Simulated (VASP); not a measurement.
# CuPt (R-3m) in VASP: notebook, part 2 of 2

VASP 6.6.1. The steps go on from the part before.

## (4) Single point, PBEsol

File INCAR:

```
SYSTEM = CuPt
  PREC = Accurate
  ENCUT = 460
  EDIFF = 1E-6
  ISMEAR = -1
  SIGMA = 0.2
  LREAL = .False.
  LASPH = .True.
  NELM = 100
  ALGO = Normal
  ISIF = 2
  LWAVE = .False.
  LCHARG = .False.
  GGA = PS
  NBANDS = 18
  ADDGRID = .True.
```

File KPOINTS:

```
Automatic mesh
0
Gamma
  10 10 10
  0 0 0
```

File POSCAR:

```
CuPt
1.0
    1.3622969706      0.7865225227      4.2444549900
   -1.3622969706      0.7865225227      4.2444549900
    0.0000000000     -1.5730450454      4.2444549900
Pt Cu
1 1
Direct
    0.5000000000      0.5000000000      0.5000000000
    0.0000000000      0.0000000000      0.0000000000
```

Potentials or basis: VASP PAW PBE potentials, release 64 (Pt, Cu).

Started as:

```console
cat potpaw_PBE.64/Pt/POTCAR potpaw_PBE.64/Cu/POTCAR > POTCAR
mpirun -np 1 vasp_std > vasp.out
```

OUTCAR:

```text
SYSTEM = CuPt
   PREC = Accurate
   ENCUT = 460
   EDIFF = 1E-6
   ISMEAR = -1
   LREAL = .False.
   LASPH = .True.
   NELM = 100
   ISIF = 2
   GGA = PS

 Found    116 irreducible k-points:

 Following reciprocal coordinates:
            Coordinates               Weight
  0.000000  0.000000  0.000000      1.000000
  0.100000  0.000000 -0.000000      6.000000
  0.200000  0.000000 -0.000000      6.000000
  0.300000 -0.000000 -0.000000      6.000000
  0.400000 -0.000000 -0.000000      6.000000
  0.500000 -0.000000 -0.000000      3.000000
   k-points           NKPTS =    116   k-points in BZ     NKDIM =    116   number of bands    NBANDS=     18
   number of dos      NEDOS =    301   number of ions     NIONS =      2
   total plane-waves  NPLWV =  32768
   dimension x,y,z NGX =    32 NGY =   32 NGZ =   32
   dimension x,y,z NGXF=    64 NGYF=   64 NGZF=   64
   ions per type =               1   1
   NGX,Y,Z   is equivalent  to a cutoff of  11.75, 11.75, 11.75 a.u.
   NGXF,Y,Z  is equivalent  to a cutoff of  23.51, 23.51, 23.51 a.u.
 SYSTEM =  CuPt
   PREC   = accura    normal or accurate (medium, high low for compatibility)
   ISTART =      0    job   : 0-new  1-cont  2-samecut
   ICHARG =      2    charge: 1-file 2-atom 10-const
   ISPIN  =      1    spin polarized calculation?
   LNONCOLLINEAR =      F non collinear calculations
   LSORBIT =      F    spin-orbit coupling
[... 47 lines left out ...]
  free energy    TOTEN  =       -11.64060812 eV

  energy without entropy =      -11.48016310  energy(sigma->0) =      -11.56038561

 E-fermi :   9.1719     XC(G=0): -13.1998

 val. band max:        9.1617171033   @ k =  -0.3000  -0.3000   0.1000
 cond. band min:       9.1863146593   @ k =   0.4000   0.3000   0.0000
 fundamental gap:      0.0245975559
 Fermi energy:         9.1719026523

 k-point     1 :       0.0000    0.0000    0.0000
  band No.  band energies     occupation
      1      -0.5979      2.00000
      2       2.8986      2.00000
      3       5.4184      2.00000
      4       5.4184      2.00000
      5       6.3024      2.00000
      6       6.3024      2.00000
[... 103 lines left out ...]
      5       5.8639      2.00000
      6       6.4628      2.00000
[... 10 lines left out ...]
     17      24.4184      0.00000
     18      24.4770      0.00000

 [... further k-points ...]
[... 5 lines left out ...]
  --------------------------------------------------------------------------------------
  -------------------------------------------------------------------------------------
  Total       -0.6449850     -0.6449850     -0.3865499     -0.0000000      0.0000000     -0.0000000
  in kB      -37.8707645    -37.8707645    -22.6965565     -0.0000000      0.0000000     -0.0000000
  external PRESSURE =     -32.8126951 kB  Pullay stress =       0.0000000 kB

 VOLUME and BASIS-vectors are now :
 -----------------------------------------------------------------------------
  energy-cutoff  :      460.00
  volume of cell :       27.29
      direct lattice vectors                 reciprocal lattice vectors
     1.362296971  0.786522523  4.244454990     0.367027169  0.211903235  0.078533836
    -1.362296971  0.786522523  4.244454990    -0.367027169  0.211903235  0.078533836
     0.000000000 -1.573045045  4.244454990     0.000000000 -0.423806469  0.078533836

 POSITION                                       TOTAL-FORCE (eV/Angst)
 -----------------------------------------------------------------------------------
      0.00000      0.00000      6.36668         0.000000     -0.000000      0.000000
      0.00000      0.00000      0.00000        -0.000000      0.000000     -0.000000
 -----------------------------------------------------------------------------------
    total drift:                               -0.000000     -0.000000     -0.000000

  FREE ENERGIE OF THE ION-ELECTRON SYSTEM (eV)
  ---------------------------------------------------
  free  energy   TOTEN  =       -11.6406081152 eV

  energy  without entropy=      -11.4801631028  energy(sigma->0) =      -11.56038561
```

stdout:

```text
POSCAR found type information on POSCAR PtCu
 POSCAR found :  2 types and       2 ions
 scaLAPACK will be used
 -----------------------------------------------------------------------------
|                                                                             |
|                                                                             |
|     You enforced a specific xc type in the INCAR file but a different       |
|     I HOPE YOU KNOW WHAT YOU ARE DOING!                                     |
|                                                                             |
 -----------------------------------------------------------------------------

 LDA part: xc-table for (Slater+PW92), standard interpolation
 POSCAR, INCAR and KPOINTS ok, starting setup
 FFT: planning ... GRIDC
 FFT: planning ... GRID_SOFT
 FFT: planning ... GRID
 WAVECAR not read
 entering main loop
```

It took 58 s on 1 thread of Intel Xeon 6975P-C (Granite Rapids), shared host; peak memory 0.35 GiB.

The run converged, but some of its settings lie outside the range that counts as converged, so its numbers aren't taken as properties of the crystal.

Results:

```
Free energy            : -11.6406 eV
Pressure               : -3.3 GPa
Band gap on the k mesh : none (metal or under the smearing width)
```

Caveat: the PAW data sets were made with another functional, which shifts forces and pressure a little.

## (5) Single point, PBEsol

INCAR, as its differences from that of step 4:

```diff
@@ -7,3 +7,3 @@
   LREAL = .False.
-  LASPH = .True.
+  LASPH = .False.
   NELM = 100
@@ -15,2 +15,2 @@
   NBANDS = 18
-  ADDGRID = .True.
+  ADDGRID = .False.
```

KPOINTS is that of step 4.

POSCAR is that of step 4.

Started as:

```console
cat potpaw_PBE.64/Pt/POTCAR potpaw_PBE.64/Cu/POTCAR > POTCAR
mpirun -np 1 vasp_std > vasp.out
```

Wall time 50 s (1 thread of Intel Xeon 6975P-C (Granite Rapids), shared host); peak memory 0.2 GiB.

These settings aren't checked as converged: the numbers below hold their error.

What came out:

```
Free energy            : -11.6394 eV
Pressure               : -3.3 GPa
Band gap on the k mesh : none (metal or under the smearing width)
```

Caveat: the PAW data sets were made with another functional, which shifts forces and pressure a little.

## (6) Single point, PBEsol

File INCAR:

```
SYSTEM = CuPt
  PREC = Normal
  ENCUT = 460
  EDIFF = 1E-4
  ISMEAR = -1
  SIGMA = 0.2
  LREAL = Auto
  LASPH = .True.
  NELM = 100
  ALGO = Normal
  ISIF = 2
  LWAVE = .False.
  LCHARG = .False.
  GGA = PS
  NBANDS = 18
  ADDGRID = .False.
```

KPOINTS is that of step 5.

POSCAR is that of step 5.

Potentials or basis: VASP PAW PBE potentials, release 64 (Pt, Cu).

Started as:

```console
cat potpaw_PBE.64/Pt/POTCAR potpaw_PBE.64/Cu/POTCAR > POTCAR
mpirun -np 1 vasp_std > vasp.out
```

OUTCAR:

```text
SYSTEM = CuPt
   PREC = Normal
   ENCUT = 460
   EDIFF = 1E-4
   ISMEAR = -1
   LREAL = Auto
   LASPH = .True.
   NELM = 100
   ISIF = 2
   GGA = PS

 Found    116 irreducible k-points:

 Following reciprocal coordinates:
            Coordinates               Weight
  0.000000  0.000000  0.000000      1.000000
  0.100000  0.000000 -0.000000      6.000000
  0.200000  0.000000 -0.000000      6.000000
  0.300000 -0.000000 -0.000000      6.000000
  0.400000 -0.000000 -0.000000      6.000000
[... 80 lines left out ...]
      5       6.3048      2.00000
      6       6.3048      2.00000
[... 103 lines left out ...]
      5       5.8665      2.00000
      6       6.4654      2.00000
[... 10 lines left out ...]
     17      24.4187      0.00000
     18      24.4782      0.00000

 [... further k-points ...]
[... 5 lines left out ...]
  --------------------------------------------------------------------------------------
  -------------------------------------------------------------------------------------
  Total       -0.9233425     -0.9233425     -0.6443890      0.0000000      0.0000000      0.0000000
  in kB      -54.2147269    -54.2147269    -37.8357710      0.0000000      0.0000000      0.0000000
  external PRESSURE =     -48.7550749 kB  Pullay stress =       0.0000000 kB

 VOLUME and BASIS-vectors are now :
 -----------------------------------------------------------------------------
  energy-cutoff  :      460.00
  volume of cell :       27.29
      direct lattice vectors                 reciprocal lattice vectors
     1.362296971  0.786522523  4.244454990     0.367027169  0.211903235  0.078533836
    -1.362296971  0.786522523  4.244454990    -0.367027169  0.211903235  0.078533836
     0.000000000 -1.573045045  4.244454990     0.000000000 -0.423806469  0.078533836

 POSITION                                       TOTAL-FORCE (eV/Angst)
 -----------------------------------------------------------------------------------
      0.00000      0.00000      6.36668         0.000000      0.000000      0.000000
      0.00000      0.00000      0.00000        -0.000000      0.000000     -0.000000
 -----------------------------------------------------------------------------------
    total drift:                               -0.000000     -0.000000     -0.000000

  FREE ENERGIE OF THE ION-ELECTRON SYSTEM (eV)
  ---------------------------------------------------
  free  energy   TOTEN  =       -11.6419920498 eV

  energy  without entropy=      -11.4812840881  energy(sigma->0) =      -11.56163807
```

stdout:

```text
POSCAR found type information on POSCAR PtCu
 POSCAR found :  2 types and       2 ions
 scaLAPACK will be used
 -----------------------------------------------------------------------------
|                                                                             |
|                                                                             |
|     You have a (more or less) 'small supercell' and for smaller cells       |
|     it is recommended to use the reciprocal-space projection scheme!        |
|     The real-space optimization is not efficient for small cells and it     |
|     is also less accurate ...                                               |
|     Therefore, set LREAL=.FALSE. in the INCAR file.                         |
|                                                                             |
 -----------------------------------------------------------------------------

 -----------------------------------------------------------------------------
|                                                                             |
|                                                                             |
|     You enforced a specific xc type in the INCAR file but a different       |
|     I HOPE YOU KNOW WHAT YOU ARE DOING!                                     |
|                                                                             |
 -----------------------------------------------------------------------------

 LDA part: xc-table for (Slater+PW92), standard interpolation
 POSCAR, INCAR and KPOINTS ok, starting setup
 FFT: planning ... GRIDC
 FFT: planning ... GRID_SOFT
 FFT: planning ... GRID
 WAVECAR not read
 entering main loop
```

It took 55 s on 1 thread of Intel Xeon 6975P-C (Granite Rapids), shared host; peak memory 0.15 GiB.

The run converged, but some of its settings lie outside the range that counts as converged, so its numbers aren't taken as properties of the crystal.

Results:

```yaml
Free_energy: -11.6420 eV
Pressure: -4.9 GPa
Band_gap_on_the_k_mesh: none (metal or under the smearing width)
```

Caveat: the PAW data sets were made with another functional, which shifts forces and pressure a little.
